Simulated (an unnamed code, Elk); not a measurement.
**MnNi: computed DOS**

```cif
data_structure
_symmetry_space_group_name_H-M 'P 1'
_symmetry_Int_Tables_number 1
_cell_length_a 2.9800
_cell_length_b 2.9800
_cell_length_c 2.9800
_cell_angle_alpha 90.000
_cell_angle_beta 90.000
_cell_angle_gamma 90.000
_cell_volume 26.46
loop_
_atom_site_label
_atom_site_type_symbol
_atom_site_fract_x
_atom_site_fract_y
_atom_site_fract_z
_atom_site_occupancy
Mn1 Mn 0.00000 0.00000 0.00000 1
Ni1 Ni 0.50000 0.50000 0.50000 1
```

The runs use the primitive cell with vectors (2.980, 0.000, 0.000), (0.000, 2.980, 0.000), (0.000, 0.000, 2.980) Å, to which the k mesh refers.

The cell comes from COD entry 1523523, which wasn't checked; take it as a given geometry.

Runs of this kind can end on a higher state of the open shell or of the magnetic order, so this needn't be the ground state of the method.

The calculation used DFT, PBE, all-electron APW+lo, Dirac cores, scalar-relativistic bands (Elk 11.2.3 with local patches).

Numerical set-up: a Γ-centred 10×10×10 k mesh, Fermi–Dirac smearing of 0.0544 eV, R·Kmax = 8 on the mean sphere radius, lmax = 10, spin-polarised from start moments Mn1 up, Ni2 up, ending with a cell moment of 4.48 μB; the unnamed code's LAPW agrees with Elk's plain run of this crystal in finding no gap and within 0.2 μB a magnetic atom in the moment (where the two part, Elk's levels and gaps are left out).

Task: Which of the resolved shells contributes most within 0.3 eV of the Fermi level?

Result: Ni d, with 51 % of all states there; Mn d follows with 27 %.

Task: Where is the centre of the filled Ni d states between -15 eV and the top of the filled states?

Result: -2.07 eV from the Fermi level.

Task: Tabulate the density of states.

Result: States per eV and cell, averaged over 0.4 eV, from -8.6 to 5.9 eV, with energies (bin centres) from the Fermi level; empty bins are left out. The partial columns, the largest 3 alone, are parts inside the muffin-tin spheres by angular momentum, or the part between the spheres (interstitial), summed over atoms of an element and both spins.
```tsv
E (eV)	spin-up	spin-down	Ni d	Mn d	interstitial
-8.5	0.00	0.00	0.00	0.00	0.00
-8.1	0.03	0.00	0.00	0.00	0.02
-7.7	0.06	0.03	0.00	0.00	0.05
-7.4	0.09	0.06	0.00	0.00	0.08
-7.0	0.11	0.08	0.00	0.00	0.10
-6.6	0.13	0.10	0.00	0.00	0.13
-6.2	0.16	0.12	0.01	0.01	0.15
-5.8	0.20	0.14	0.01	0.01	0.18
-5.4	0.27	0.17	0.02	0.03	0.21
-5.0	0.48	0.21	0.07	0.11	0.29
-4.7	0.79	0.26	0.17	0.25	0.38
-4.3	1.45	0.31	0.45	0.53	0.51
-3.9	1.55	0.36	0.59	0.62	0.49
-3.5	1.97	0.61	0.92	0.94	0.52
-3.1	2.93	1.00	1.68	1.32	0.68
-2.7	3.04	1.41	2.17	1.29	0.73
-2.3	1.75	1.86	2.08	0.81	0.53
-2.0	2.15	2.80	3.25	1.08	0.49
-1.6	4.36	3.56	5.06	2.05	0.61
-1.2	3.35	1.99	2.80	1.88	0.45
-0.8	1.97	0.37	0.93	1.12	0.19
-0.4	0.72	0.26	0.46	0.35	0.10
0.0	0.34	0.95	0.70	0.31	0.16
0.4	0.36	1.48	0.74	0.67	0.26
0.7	0.36	2.02	0.62	1.22	0.35
1.1	0.34	2.12	0.43	1.53	0.34
1.5	0.31	1.64	0.23	1.35	0.25
1.9	0.29	1.86	0.26	1.56	0.21
2.3	0.27	1.84	0.27	1.53	0.20
2.7	0.24	0.49	0.09	0.42	0.13
3.1	0.22	0.45	0.06	0.37	0.13
3.4	0.20	0.60	0.06	0.45	0.16
3.8	0.17	0.45	0.06	0.29	0.14
4.2	0.14	0.37	0.05	0.21	0.13
4.6	0.10	0.30	0.04	0.15	0.11
5.0	0.08	0.25	0.03	0.11	0.10
5.4	0.16	0.20	0.03	0.11	0.11
5.8	0.36	0.15	0.05	0.12	0.16
```

Wall times with 2 atoms in the input: unnamed code, 67 s, on one thread (processor not recorded). The unnamed code was a development build.
